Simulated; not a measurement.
The system is TiO2 (Anatase).

```
Ti O
1.0
    -1.89210    1.89210    4.75730
     1.89210   -1.89210    4.75730
     1.89210    1.89210   -4.75730
Ti O
2 4
Direct
  0.75000 0.25000 0.50000
  0.00000 0.00000 0.00000
  0.79190 0.79190 0.00000
  0.54190 0.04190 0.50000
  0.95810 0.45810 0.50000
  0.20810 0.20810 0.00000
```

Base run:

```yaml
Program: an electronic-structure code
Functional: r2SCAN
Potentials_or_basis: all-electron LAPW, scalar-relativistic
Cutoff: 384 eV (chosen from the basis error)
Basis_error_allowed: 0.002 eV/atom
k_mesh: 10 × 10 × 10
Occupations: fermi-dirac, width 0.05 eV
Spin: no spin polarisation
```

Its results: band gap on the k mesh 2.51 eV, indirect (least direct gap 2.85 eV); pressure 0.4 GPa; largest force 0.007 eV/Å.

Task: The run is repeated on the same cell with these changes: functional from r2SCAN to PBE. What comes out?

Result: Band gap on the k mesh 2.13 eV, indirect (least direct gap 2.46 eV); pressure 5.2 GPa; largest force 0.105 eV/Å.

r2SCAN gives the wider gap, since meta-GGAs in the generalised Kohn-Sham scheme recover part of the derivative discontinuity.

Wall times with 6 atoms in the input: r2SCAN band structure, 50 s; PBE band structure, 53 s. They ran on 4 threads of Arm Neoverse V1. This isn't a like-for-like benchmark. The hosts were shared with other jobs. The program was a development build.
